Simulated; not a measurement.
CaTl:

```
Tl Ca
1.0
     3.84700    0.00000    0.00000
     0.00000    3.84700    0.00000
     0.00000    0.00000    3.84700
Tl Ca
1 1
Direct
  0.50000 0.50000 0.50000
  0.00000 0.00000 0.00000
```

| Item | Value |
| --- | --- |
| Program | unnamed code |
| Task | single point |
| Functional | PBE |
| Potentials or basis | built-in PAW |
| Cutoff | 420 eV (not typed: the program's choice for these potentials) |
| k mesh | 7 × 7 × 7 |
| Occupations | fermi-dirac, width 0.05 eV |
| Spin | no spin polarisation |

On this cell: pressure 1.2 GPa; largest force zero by symmetry; band gap on the k mesh none (metal or under the smearing width).

The same run follows on a disturbed copy (atoms moved at random, drawn with an rms of 0.05 Å):

```
Tl Ca
1.0
     3.84700    0.00000    0.00000
     0.00000    3.84700    0.00000
     0.00000    0.00000    3.84700
Tl Ca
1 1
Direct
  0.49255 0.49695 0.50863
  0.98767 0.99643 0.01478
```

Q: What does the disturbed cell give?

A: The energy (extrapolated to zero smearing) moves by +0.5 meV/atom; pressure 1.2 GPa; largest force 0.067 eV/Å; band gap on the k mesh none (metal or under the smearing width).

Forces in eV/Å, atoms in the order of the input:
```
Tl  -0.042 -0.004  0.053
Ca   0.042  0.004 -0.053
```

Cost: of two timed runs behind this (PBE single point; inputs of 2 atoms), the shorter took 0.86 s of wall time and the longer 5.9 s, on 2 threads of Intel Xeon at 2.7 GHz. Launch command: `dft run input.yaml --threads 2 --pin off --max-ram 5120MiB --backend cpu --events-out ev --progress --plain --runs-dir out`. The hosts were shared, so the times are rough. The program was a development build.
